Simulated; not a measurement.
Level of theory: DFT PBE, scalar-relativistic, plane waves, PAW. Settings: cutoff 420 eV, Γ-centred meshes spaced at most about 0.3 Å⁻¹, and about 0.25 Å⁻¹ or finer for metals (2π included), Gaussian smearing. No spin polarisation.

Temperature and zero-point effects are left out.

Two relaxed structures of NbN:

A.

```yaml
crystal:
  lattice:
    - [2.96123, 0.00000, 0.00000]
    - [-1.48062, 2.56450, 0.00000]
    - [0.00000, 0.00000, 2.88234]
  atoms:
    - { symbol: Nb, position: [0.66667, 0.33333, 0.50000] }
    - { symbol: N, position: [0.33333, 0.66667, 0.00000] }
```

B.

```yaml
crystal:
  lattice:
    - [2.98329, 0.00000, 0.00000]
    - [-1.49165, 2.58361, 0.00000]
    - [0.00000, 0.00000, 5.56839]
  atoms:
    - { symbol: Nb, position: [0.33333, 0.66667, 0.25000] }
    - { symbol: Nb, position: [0.66667, 0.33333, 0.75000] }
    - { symbol: N, position: [0.00000, 0.00000, 0.00000] }
    - { symbol: N, position: [0.00000, 0.00000, 0.50000] }
```

Question: Which would you expect to be lower, and how large is the difference?

Answer: A is lower, by 21 meV/atom. A has the tungsten carbide type, space group P-6m2 (No. 187), 10.9 Å³/atom and no gap on its mesh; B has the anti-nickel arsenide type, space group P6_3/mmc (No. 194), 10.7 Å³/atom and no gap. Counting N atoms around Nb (those within 1.25 times the shortest such distance or 1.15 times the sum of covalent radii), A and B both have Nb 6. Origin: A, reached from a Materials Project cell; B, reached from a cell as deposited in COD. Checks on B: no imaginary mode on a 3×3×1 q mesh.

For metals, differences of a few meV/atom aren't resolved.
